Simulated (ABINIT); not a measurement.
# DySb (Fm-3m) in ABINIT: notebook

One crystal, DySb, is run at these levels: LDA; tasks: single point.

Everything below comes from runs of ABINIT 10.8.3 (patched build). Logs are shortened: lines on timing, memory, paths and dates and some standing lists are left out, and cuts for length are marked. The log counts tension as positive stress, the text compression.

## 1. The crystal as given

Symmetry: Fm-3m, No. 225, cubic system. The conventional cell has a = 6.153 Å, b = 6.153 Å, c = 6.153 Å, α = 90.00°, β = 90.00°, γ = 90.00°. Dy (site symmetry m-3m) is surrounded by 6 Sb at 3.08 Å. Sb (site symmetry m-3m) has 6 Dy at 3.08 Å as nearest neighbours.

## 2. Single point, LDA, collinear spin, ferromagnetic start

File run.abi:

```
# Pseudopotentials
pp_dirpath "./"
pseudos "Dy.LDA_PW-JTH.xml, Sb.LDA_PW-JTH.xml"

# Structure
acell 3*1.0 Angstrom
rprim
     0.0000000000     3.0765000000     3.0765000000
     3.0765000000     0.0000000000     3.0765000000
     3.0765000000     3.0765000000     0.0000000000
ntypat 2
znucl 66 51
natom 2
typat 1 2
xcart
     0.0000000000     0.0000000000     0.0000000000
     5.8137424224     5.8137424224     5.8137424224

# Plane-wave basis
ecut 15.0
pawecutdg 30.0

# k points
kptopt 1
ngkpt 6 6 6
nshiftk 1
shiftk 0.0 0.0 0.0

# Exchange and correlation
ixc 7

# Bands and occupations
nband 26
occopt 3
tsmear 0.05 eV

# Spin
nsppol 2
spinat
     0.0000000000     0.0000000000     5.0000000000
     0.0000000000     0.0000000000     0.0000000000

# SCF cycle
nstep 100
tolvrs 1.0e-9

# Output
iomode 3
prtwf 0
prtden 0
prteig 0
prtebands 0
enunit 1
```

Potentials or basis: JTH PAW LDA v2.0.

Command:

```sh
> abinit run.abi > log 2>&1
```

run.abo:

```text
.Version 10.8.3 of ABINIT
 Symmetries : space group Fm -3 m (#225); Bravais cF (face-center cubic)
================================================================================
 Values of the parameters that define the memory need of the present run
     intxc =       0    ionmov =       0      iscf =      17    lmnmax =      32
     lnmax =       8     mgfft =      30  mpssoang =       4    mqgrid =    3001
     natom =       2  nloc_mem =       2    nspden =       2   nspinor =       1
    nsppol =       2      nsym =      48    n1xccc =       1    ntypat =       2
    occopt =       3   xclevel =       1
       mpw =        1113          nfft =       27000          nkpt =          16
 PAW method is used; the additional fine FFT grid is defined by:
   mgfftf=        45    nfftf =     91125
================================================================================
================================================================================

--------------------------------------------------------------------------------
------------- Echo of variables that govern the present computation ------------
--------------------------------------------------------------------------------
 -outvars: echo values of preprocessed input variables --------
            acell      1.8897261259E+00  1.8897261259E+00  1.8897261259E+00 Bohr
              amu      1.62500000E+02  1.21753000E+02
             ecut      1.50000000E+01 Hartree
           enunit           1
              ixc           7
         kptrlatt        6    0    0      0    6    0      0    0    6
          kptrlen      4.93312403E+01
            natom           2
            nband          26
            ngfft          30      30      30
          ngfftdg          45      45      45
             nkpt          16
           nspden           2
           nsppol           2
            nstep         100
             nsym          48
           ntypat           2
           occopt           3
        pawecutdg      3.00000000E+01 Hartree
           prtden           0
        prtebands           0
           prteig           0
            prtwf           0
            rprim      0.0000000000E+00  3.0765000000E+00  3.0765000000E+00
                       3.0765000000E+00  0.0000000000E+00  3.0765000000E+00
                       3.0765000000E+00  3.0765000000E+00  0.0000000000E+00
          spgroup         225
           spinat      0.0000000000E+00  0.0000000000E+00  5.0000000000E+00
                       0.0000000000E+00  0.0000000000E+00  0.0000000000E+00
           tolvrs      1.00000000E-09
           tsmear      1.83746611E-03 Hartree
            typat      1  2
           useylm           1
           xangst      0.0000000000E+00  0.0000000000E+00  0.0000000000E+00
                       3.0765000000E+00  3.0765000000E+00  3.0765000000E+00
            xcart      0.0000000000E+00  0.0000000000E+00  0.0000000000E+00
                       5.8137424264E+00  5.8137424264E+00  5.8137424264E+00
             xred      0.0000000000E+00  0.0000000000E+00  0.0000000000E+00
                       5.0000000000E-01  5.0000000000E-01  5.0000000000E-01
            znucl       66.00000   51.00000

================================================================================

 chkinp: Checking input parameters for consistency.

================================================================================
== DATASET  1 ==================================================================

--- !DatasetInfo
iteration_state: {dtset: 1, }
dimensions: {natom: 2, nkpt: 16, mband: 26, nsppol: 2, nspinor: 1, nspden: 2, mpw: 1113, }
cutoff_energies: {ecut:  15.0, pawecutdg:  30.0, }
electrons: {nelect:   3.50000000E+01, charge:   0.00000000E+00, occopt:   3.00000000E+00, tsmear:   1.83746611E-03, }
meta: {optdriver: 0, ionmov: 0, optcell: 0, iscf: 17, paral_kgb: 0, }
...

 Exchange-correlation functional for the present dataset will be:
  LDA: Perdew-Wang 92 LSD fit to Ceperley-Alder data - ixc=7
  J.P.Perdew and Y.Wang, PRB 45, 13244 (1992)

 Real(R)+Recip(G) space primitive vectors, cartesian coordinates (Bohr,Bohr^-1):
 R(1)=  0.0000000  5.8137424  5.8137424  G(1)= -0.0860031  0.0860031  0.0860031
 R(2)=  5.8137424  0.0000000  5.8137424  G(2)=  0.0860031 -0.0860031  0.0860031
 R(3)=  5.8137424  5.8137424  0.0000000  G(3)=  0.0860031  0.0860031 -0.0860031
[... 118 lines left out ...]
lattice_angles: [ 60.000,  60.000,  60.000, ] # degrees, (23, 13, 12)
lattice_volume:   3.9300435E+02
convergence: {deltae:  3.865E-12, res2:  4.455E-10, residm:  5.266E-12, diffor: null, }
etotal    :  -2.32955100E+02
entropy   :   0.00000000E+00
fermie    :   1.59346940E-01
cartesian_stress_tensor: # hartree/bohr^3
- [  6.69276563E-05,   0.00000000E+00,   0.00000000E+00, ]
- [  0.00000000E+00,   6.69276563E-05,   0.00000000E+00, ]
- [  0.00000000E+00,   0.00000000E+00,   6.69276563E-05, ]
pressure_GPa:  -1.9691E+00
xred      :
- [  0.0000E+00,   0.0000E+00,   0.0000E+00, Dy]
- [  5.0000E-01,   5.0000E-01,   5.0000E-01, Sb]
cartesian_forces: # hartree/bohr
- [ -0.00000000E+00,  -0.00000000E+00,  -0.00000000E+00, ]
- [ -0.00000000E+00,  -0.00000000E+00,  -0.00000000E+00, ]
force_length_stats: {min:   0.00000000E+00, max:   0.00000000E+00, mean:   0.00000000E+00, }
...

 Integrated electronic and magnetization densities in atomic spheres:
 ------------------------------------------------------------------------------------------------------------
 Radius=ratsph(iatom), smearing ratsm=  0.0000. Diff(up-dn)=approximate z local magnetic moment.
    Atom    Radius    up_density   dn_density  Total(up+dn)  Diff(up-dn)
    1 Dy   2.51563     8.828147     8.861666     17.689813    -0.033519
    2 Sb   2.40089     6.320557     6.316289     12.636846     0.004268
 ------------------------------------------------------------------------------------------------------------
  Sum:                15.148704    15.177955     30.326659    -0.029252
 Total magnetization (from the atomic spheres):               -0.029252
 Total magnetization (exact up - dn):                         -0.046498

================================================================================

 ----iterations are completed or convergence reached----

 Mean square residual over all n,k,spin=   48.705E-14; max=  52.659E-13
 reduced coordinates (array xred) for    2 atoms
       0.000000000000      0.000000000000      0.000000000000
       0.500000000000      0.500000000000      0.500000000000
 rms dE/dt=  0.0000E+00; max dE/dt=  0.0000E+00; dE/dt below (all hartree)
    1       0.000000000000      0.000000000000      0.000000000000
    2       0.000000000000      0.000000000000      0.000000000000

 cartesian coordinates (angstrom) at end:
    1      0.00000000000000     0.00000000000000     0.00000000000000
    2      3.07650000000000     3.07650000000000     3.07650000000000

 cartesian forces (hartree/bohr) at end:
    1     -0.00000000000000    -0.00000000000000    -0.00000000000000
    2     -0.00000000000000    -0.00000000000000    -0.00000000000000
 frms,max,avg= 0.0000000E+00 0.0000000E+00   0.000E+00  0.000E+00  0.000E+00 h/b

 cartesian forces (eV/Angstrom) at end:
    1     -0.00000000000000    -0.00000000000000    -0.00000000000000
    2     -0.00000000000000    -0.00000000000000    -0.00000000000000
 frms,max,avg= 0.0000000E+00 0.0000000E+00   0.000E+00  0.000E+00  0.000E+00 e/A
 length scales=  1.889726125908  1.889726125908  1.889726125908 bohr
              =  1.000000000000  1.000000000000  1.000000000000 angstroms
 Fermi (or HOMO) energy (eV) =   4.33605   Average Vxc (eV)=  -9.83722
 Eigenvalues (   eV  ) for nkpt=  16  k points, SPIN UP:
 kpt#   1, nband= 26, wtk=  0.00463, kpt=  0.0000  0.0000  0.0000 (reduced coord)
 -40.84972  -23.25631  -23.25631  -23.22562  -23.22562  -23.22562  -16.96750  -16.96750
 -16.96750   -5.25369    3.62623    3.62623    3.62623    3.96022    3.96022    3.96022
   4.30769    6.11781    6.11781    6.11781    6.40653    6.40653    6.40653    7.27727
   7.27727    8.71498
 prteigrs : prtvol=0 or 1, do not print more k-points.

 Eigenvalues (   eV  ) for nkpt=  16  k points, SPIN DOWN:
 kpt#   1, nband= 26, wtk=  0.00463, kpt=  0.0000  0.0000  0.0000 (reduced coord)
 -40.85956  -23.25523  -23.25523  -23.22491  -23.22491  -23.22491  -16.97619  -16.97619
 -16.97619   -5.25556    3.50571    3.50571    3.50571    3.51137    4.42373    4.42373
   4.42373    6.00137    6.00137    6.00137    6.40810    6.40810    6.40810    7.25054
   7.25054    8.70269
 prteigrs : prtvol=0 or 1, do not print more k-points.

--- !EnergyTerms
iteration_state     : {dtset: 1, }
comment             : Components of total free energy in Hartree
kinetic             :  1.55562796270777E+01
hartree             :  6.18055464801662E+01
xc                  : -7.73551982322423E+00
Ewald energy        : -1.51338770671851E+02
psp_core            :  9.47868744055988E+00
local_psp           : -1.56335217838754E+02
PAW spherical_terms : -4.37955445743508E+00
internal            : -2.32948549243461E+02
'-kT*entropy'       : -6.54999818457108E-03
total_energy        : -2.32955099241645E+02
total_energy_eV     : -6.33903118343524E+03
...

--- !EnergyTermsDC
iteration_state     : {dtset: 1, }
comment             : '"Double-counting" decomposition of free energy'
band_energy         : -1.37107193465595E+01
Ewald energy        : -1.51338770671851E+02
psp_core            :  9.47868744055988E+00
xc_dc               : -5.98217355782922E+01
PAW spherical_terms : -1.75560115292227E+01
internal            : -2.32948549685366E+02
'-kT*entropy'       : -6.54999818457108E-03
total_energy_dc     : -2.32955099683550E+02
total_energy_dc_eV  : -6.33903119546009E+03
...

--- !EnergyTermsWithPAWCore
iteration_state     : {dtset: 1, }
comment             : 'Components of total free energy, including PAW core contributions'
Total energy        : -1.86256997349478E+04
Total energy DC     : -1.86256997353897E+04
Total energy (eV)   : -5.06831109589331E+05
Total energy DC (eV): -5.06831109601356E+05
...

 Cartesian components of stress tensor (hartree/bohr^3)
  sigma(1 1)=  6.69276563E-05  sigma(3 2)=  0.00000000E+00
  sigma(2 2)=  6.69276563E-05  sigma(3 1)=  0.00000000E+00
  sigma(3 3)=  6.69276563E-05  sigma(2 1)=  0.00000000E+00

-Cartesian components of stress tensor (GPa)         [Pressure= -1.9691E+00 GPa]
- sigma(1 1)=  1.96907963E+00  sigma(3 2)=  0.00000000E+00
- sigma(2 2)=  1.96907963E+00  sigma(3 1)=  0.00000000E+00
- sigma(3 3)=  1.96907963E+00  sigma(2 1)=  0.00000000E+00

== END DATASET(S) ==============================================================
================================================================================

 -outvars: echo values of variables after computation  --------
            acell      1.8897261259E+00  1.8897261259E+00  1.8897261259E+00 Bohr
           etotal     -2.3295509968E+02
            fcart     -0.0000000000E+00 -0.0000000000E+00 -0.0000000000E+00
                      -0.0000000000E+00 -0.0000000000E+00 -0.0000000000E+00
            rprim      0.0000000000E+00  3.0765000000E+00  3.0765000000E+00
                       3.0765000000E+00  0.0000000000E+00  3.0765000000E+00
                       3.0765000000E+00  3.0765000000E+00  0.0000000000E+00
           strten      6.6927656266E-05  6.6927656266E-05  6.6927656266E-05
                       0.0000000000E+00  0.0000000000E+00  0.0000000000E+00
           xangst      0.0000000000E+00  0.0000000000E+00  0.0000000000E+00
                       3.0765000000E+00  3.0765000000E+00  3.0765000000E+00
             xred      0.0000000000E+00  0.0000000000E+00  0.0000000000E+00
                       5.0000000000E-01  5.0000000000E-01  5.0000000000E-01
 Calculation completed.
```

Run time: 2.9 min. Hardware: 1 thread of AMD EPYC 7R43 (Zen 3), shared host; peak memory 0.13 GiB.

Results:

| Item | Value |
| --- | --- |
| Free energy | -6339.0312 eV |
| Band gap on the k mesh | none (metal or under the smearing width) |
| Net moment | -0.05 μB per cell |
| Site moments | Dy -0.03; Sb +0.00 μB |
| Valence electrons inside the program's atomic spheres | Dy 17.69; Sb 12.64 |

Caveat: the cutoff is too short for stress, so the log's stress isn't used; the magnetic or orbital state may not be the lowest; the starting moments collapsed, and a magnetic state may lie lower; spin-orbit coupling is left out, which moves the levels of the heavy elements; without U or exact exchange the f levels are misplaced, which can close gaps and shift moments and volumes.

## 3. Single point, LDA, collinear spin, ferromagnetic start

Edit run.abi of step 2 so:

```diff
@@ -14,8 +14,8 @@
 typat 1 2
-xcart
+xred
      0.0000000000     0.0000000000     0.0000000000
-     5.8137424224     5.8137424224     5.8137424224
+     0.5000000000     0.5000000000     0.5000000000
 
 # Plane-wave basis
-ecut 15.0
+ecut 408.170794 eV
 pawecutdg 30.0
@@ -52,2 +52,3 @@
 prtebands 0
-enunit 1
+enunit 2
+prtvol 2
```

Potentials or basis: JTH PAW LDA v2.0.

Command:

```sh
> mpirun --bind-to none -np 4 abinit run.abi > log 2>&1
```

Wall time 46 s (4 MPI ranks of Arm Neoverse V2, shared host); peak memory 0.48 GiB.

The run converged. Its results:

```yaml
Free_energy: -6338.7242 eV
Band_gap_on_the_k_mesh: none (metal or under the smearing width)
Net_moment: -0.12 μB per cell
Site_moments: Dy -0.13; Sb -0.00 μB
Valence_electrons_inside_the_program's_atomic_spheres: Dy 17.71; Sb 12.63
```

Levels at points of the mesh, in eV from the Fermi level:
Spin up:
```
           k point  band 15  band 16  band 17  band 18  band 19  band 20  band 21  band 22
(0.00, 0.00, 0.00)    -0.06    -0.06     0.24     1.74     1.74     1.74     2.13     2.13
(0.50, 0.00, 0.00)    -0.13    -0.13    -0.09    -0.09    -0.06     0.31     4.33     4.38
(0.50, 0.50, 0.00)    -0.12    -0.11    -0.11     0.33     0.35     0.55     0.55     3.51
```
Spin down:
```tsv
k point	band 15	band 16	band 17	band 18	band 19	band 20	band 21	band 22
(0.00, 0.00, 0.00)	-0.03	-0.03	-0.03	1.76	1.76	1.76	2.09	2.09
(0.50, 0.00, 0.00)	-0.10	-0.10	-0.05	-0.03	-0.02	-0.02	4.32	4.33
(0.50, 0.50, 0.00)	-0.10	-0.05	-0.05	-0.05	0.32	0.59	0.59	3.51
```

Caveat: the cutoff is too short for stress, so the log's stress isn't used; the magnetic or orbital state may not be the lowest; spin-orbit coupling is left out, which moves the levels of the heavy elements; the moment fell far below its start of 5 μB, so a state of higher moment may lie lower in energy; without U or exact exchange the f levels are misplaced, which can close gaps and shift moments and volumes. The state reached can hang on the start; a lower one may exist.
